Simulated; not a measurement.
CdCl₂ (started from an entry of an open crystallographic database), relaxed with r2SCAN+rVV10: 9 runs in a plane-wave code, each a construction of maximally localised Wannier functions. It is trigonal, R-3m (No. 166); conventional cell a = 3.833 Å, c = 17.462 Å, 24.68 Å³ an atom. Cd is surrounded by 6 Cl at 2.64 Å; Cl is surrounded by 3 Cd at 2.64 Å. No spin polarisation and no zero-point or thermal motion.

```
Cd Cl
1.0
     1.91643    1.10645    5.82054
    -1.91643    1.10645    5.82054
     0.00000   -2.21291    5.82054
Cd Cl
1 2
Direct
  0.00000 0.00000 0.00000
  0.25113 0.25113 0.25113
  0.74887 0.74887 0.74887
```

Windows count from the top of the filled bands; a dash means that no such window was set (without an outer window there is no disentanglement).

```
functional  SCF mesh  trial orbitals  functions   mesh  window (eV)  frozen (eV)  Ω total (Å²)  Ω invariant (Å²)  largest spread (Å²)  least projectability
       PBE     6×6×6      Cl s, Cl p          8  4×4×4            –            –         10.16              9.14                 1.30                  0.84
       PBE     6×6×6      Cl s, Cl p          8  8×8×8            –            –         10.78              9.84                 1.37                  0.84
       PBE     6×6×6            Cl p          6  6×6×6            –            –         10.66             10.59                 1.78                  0.81
       PBE     6×6×6            Cd d          5  6×6×6            –            –          4.66              4.62                 1.22                  0.88
    r2SCAN     6×6×6      Cl s, Cl p          8  6×6×6            –            –         10.34              9.35                 1.32                  0.86
     HSE06     6×6×6      Cl s, Cl p          8  6×6×6            –            –         10.02              9.01                 1.29                  0.87
```

Question: Estimate from these rows what the further settings give.

| functional | SCF mesh | trial orbitals | functions | mesh | window (eV) | frozen (eV) |
| --- | --- | --- | --- | --- | --- | --- |
| PBE | 6×6×6 | Cl s, Cl p | 8 | 6×6×6 | – | – |
| r2SCAN | 6×6×6 | Cd d | 5 | 6×6×6 | – | – |
| PBE | 6×6×6 | Cd d, Cl p | 11 | 6×6×6 | – | – |

Answer:
```json
{"functional": "PBE", "SCF mesh": "6×6×6", "trial orbitals": "Cl s, Cl p", "functions": "8", "mesh": "6×6×6", "window (eV)": "–", "frozen (eV)": "–", "Ω total (Å²)": "10.61", "Ω invariant (Å²)": "9.65", "largest spread (Å²)": "1.35", "least projectability": "0.84"}
{"functional": "r2SCAN", "SCF mesh": "6×6×6", "trial orbitals": "Cd d", "functions": "5", "mesh": "6×6×6", "window (eV)": "–", "frozen (eV)": "–", "Ω total (Å²)": "4.56", "Ω invariant (Å²)": "4.53", "largest spread (Å²)": "1.21", "least projectability": "0.88"}
{"functional": "PBE", "SCF mesh": "6×6×6", "trial orbitals": "Cd d, Cl p", "functions": "11", "mesh": "6×6×6", "window (eV)": "–", "frozen (eV)": "–", "Ω total (Å²)": "11.80", "Ω invariant (Å²)": "11.58", "largest spread (Å²)": "1.46", "least projectability": "0.84"}
```

For Cl s, Cl p with PBE the spread goes 10.16 Å² (4×4×4), 10.61 Å² (6×6×6), 10.78 Å² (8×8×8): finite differences on a coarse mesh understate it.

Spin-orbit coupling is left out.

Cost: 9 timed runs behind this (inputs of 3 atoms) took 3.4 s to 9.3 min of wall time each (median 5.4 s), on 4 threads of Arm Neoverse N1. Launch command: `dft run input.yaml --threads 4 --pin off --max-ram 3686MiB --backend cpu --events-out ev --progress --plain --runs-dir out`. The hosts were shared, and the program was a development build.
